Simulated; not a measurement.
Method: DFT PBE, scalar-relativistic, plane waves, PAW. Settings: cutoff 420 eV, Γ-centred meshes spaced at most about 0.3 Å⁻¹, and about 0.25 Å⁻¹ or finer for metals (2π included), Gaussian smearing. No spin polarisation.

All energies are static (0 K, no zero-point motion).

Question: Order these relaxed structures of Ga3Ni2 by energy, lowest first, with the energy over the lowest of them.
A. Space group P-3m1 (No. 164), trigonal, a = 4.077 Å, c = 4.917 Å. Ga on a site of symmetry -3m is surrounded by 6 Ni at 2.45 Å and 6 Ga at 2.95 Å; around Ga on a site of symmetry 3m lie 5 Ni at 2.45–2.59 Å, 3 Ga at 2.73 Å and 3 Ga at 2.95 Å; Ni is surrounded by 8 Ga at 2.45–2.59 Å and 3 Ni at 2.73 Å.
B. Space group P4/mmm (No. 123), tetragonal, a = 3.956 Å, c = 4.972 Å. Ga on a site of symmetry 4/mmm is surrounded by 8 Ni at 3.03 Å and 8 Ga at 3.18 Å; around Ga on a site of symmetry mmm lie 4 Ni at 2.38 Å, 4 Ga at 2.80 Å and 4 Ga at 3.18 Å; around Ni lie 1 Ni at 2.31 Å, 4 Ga at 2.38 Å, 1 Ni at 2.66 Å and 4 Ga at 3.03 Å.

Answer: A (0 meV/atom), B (393 meV/atom). Counting all near atoms (those within 1.25 times the shortest distance at each site; a plus sign parts nearer from farther groups; a slash parts the counts of unlike sites): A has Ga 11/6+6, Ni 11; B has Ga 4+4/16, Ni 5+1. Origin: A, reached from a cell as deposited in COD, among other starts; B, invented. Shaken at random and relaxed again, A came back.

A magnetic state wasn't ruled out in cells without spin, among them P-3m1. Cells without such a test can be saddle points. Some candidate types were left out of the draw beforehand, so a known form may be missing.
